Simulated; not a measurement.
CoSn$_{2}$: computed properties

Method: DFT PBE, scalar-relativistic, plane waves, PAW.

Settings: cutoff 420 eV, Γ-centred mesh 10×10×10 on the computed 6-atom cell, Gaussian smearing of 0.10 eV; no spin polarisation.

The structure is relaxed at this level of theory with its symmetry kept, and needn't be the ground state of this composition.

```
Co Sn
1.0
    -3.18751    3.18751    2.74540
     3.18751   -3.18751    2.74540
     3.18751    3.18751   -2.74540
Co Sn
2 4
Direct
  0.25000 0.25000 0.00000
  0.75000 0.75000 0.00000
  0.66603 0.16603 0.83206
  0.16603 0.33397 0.50000
  0.33397 0.83397 0.16794
  0.83397 0.66603 0.50000
```

| Item | Value |
| --- | --- |
| Space group | I4/mcm (No. 140) |
| Volume per atom | 18.60 Å³ |
| Formation energy from the elements' standard states (uncorrected) | -0.041 eV/atom |
| Kohn–Sham band gap | none (metal) |
| Density of states at the Fermi level | 3.1 states/eV per cell |
| Orbital (Löwdin) character within 0.5 eV of the Fermi level | Co 3d 66 %, Sn 5p 23 % |
| Bader charge by site (e) | Co (2 in the cell) -0.38, Sn (4 in the cell) 0.19 |

A magnetic start lost its moments in a first run, so spin was left out; other magnetic orders weren't tried.

It was relaxed from a cell as deposited in COD. Löwdin shares on free-atom orbitals overweight diffuse shells.

Wall times with 6 atoms in the input, where recorded: PBE single point (2 runs), 19 s to 2.5 min each; PBE cell relaxation, 2.3 min. They ran on one thread of Intel Xeon Platinum 8259CL (Skylake/Cascade Lake). The times give a sense of scale, and aren't a controlled comparison. The hosts were shared, and the program was a development build.
